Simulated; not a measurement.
# NaYbSe$_{2}$, one cell by several methods

```
CELL_PARAMETERS angstrom
2.02840 1.17110 6.92400
-2.02840 1.17110 6.92400
0.00000 -2.34219 6.92400
ATOMIC_POSITIONS crystal
Na 0.00000 0.00000 0.00000
Yb 0.50000 0.50000 0.50000
Se 0.24238 0.24238 0.24238
Se 0.75762 0.75762 0.75762
```

Atoms are numbered in the order listed.

Structure: COD 8100306, as refined from experiment and not relaxed.

Semilocal functionals without a Hubbard term describe localised f shells poorly; where the shell is localised, the real material differs.

Spin–orbit coupling is left out, though it moves levels of the heavy atoms by tenths of an eV or more.

Methods: DFT, PBE, PAW with the program's default frozen-core files, scalar-relativistic; DFT, PBE, all-electron PAW with datasets made for the crystal, scalar-relativistic; DFT, PBE, all-electron LAPW, scalar-relativistic.

For PAW: a Γ-centred 11×11×11 k mesh, Fermi–Dirac smearing of 0.03 eV, cutoff 420 eV, no spin polarisation. The crystal-made all-electron datasets (AE datasets) take a cutoff of 320 eV at this cell. LAPW targets a basis error of 1 meV/atom. The runs share mesh, smearing and spin set-up. Plane-wave (PAW) pressures include the program's estimate of the Pulay term.

Stress and pressure are positive in compression.

Levels count from the Fermi level.

| quantity | PAW | AE datasets | LAPW |
| --- | --- | --- | --- |
| pressure (GPa) | 2.13 | 2.14 | 2.14 |
| stress xx (GPa) | 2.25 | 2.26 | 2.26 |
| stress zz (GPa) | 1.89 | 1.90 | 1.90 |
| force on Se3, z (eV/Å) | 0.248 | 0.247 | 0.247 |
| highest filled level at Γ (eV) | -0.261 | -0.266 | -0.266 |
| lowest empty level at Γ (eV) | 0.355 | 0.355 | 0.355 |
| highest filled level at T (eV) | -0.179 | -0.178 | -0.178 |
| lowest empty level at T (eV) | 0.429 | 0.428 | 0.428 |
| highest filled level at F (eV) | -0.081 | -0.081 | -0.081 |
| lowest empty level at F (eV) | 2.588 | 2.587 | 2.587 |

PAW's pressure differs from the LAPW value by about 0.01 GPa or less.

Cost: 3 timed runs behind this (inputs of 4 atoms) needed 42 s to 2.2 min of wall time each, on one thread (processor not recorded). The program was a development build.
